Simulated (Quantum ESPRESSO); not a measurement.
**Cd2SeS: equation of state with PBEsol**

Crystal: Cd2SeS.

```xyz
4
Lattice="4.2977 0.0000 0.0000 -2.1488 3.7219 0.0000 0.0000 0.0000 7.0079" Properties=species:S:1:pos:R:3 pbc="T T T"
Cd    0.0000    2.4813    0.0676
Cd    0.0000    0.0000    3.4354
Se    0.0000    2.4813    4.3851
S     0.0000    0.0000    0.8576
```

The cell comes from a database or a generator and needn't be the stable form of this composition.

| Quantity | Value |
| --- | --- |
| Program | Quantum ESPRESSO 7.5 |
| Task | equation of state |
| Functional | PBEsol |
| Potentials or basis | GBRV 1.5 PBEsol |
| Cutoff | 612 eV |
| Density cutoff | 4898 eV |
| k mesh | 7 × 7 × 4 |
| Occupations | fermi-dirac, width 0.05 eV |
| Spin | no spin polarisation |

```json
{
 "Equilibrium volume": "26.52 Å³/atom",
 "Bulk modulus at fixed shape and positions": "56 GPa",
 "Pressure derivative of the bulk modulus": "4.7"
}
```

Energy against volume, from the lowest point:
```tsv
volume (Å³/atom)	energy (meV/atom)
26.342	0.00
26.902	0.75
27.463	5.33
28.023	13.31
28.584	24.31
29.144	37.98
29.705	54.01
```

All runs of the series together: 5.6 min on 2 threads of Arm Neoverse V1 (shared host).

Caveat: the cell was scaled at fixed shape and fractional positions, which overstates the stiffness of a crystal with free parameters, most of all of layers and chains.
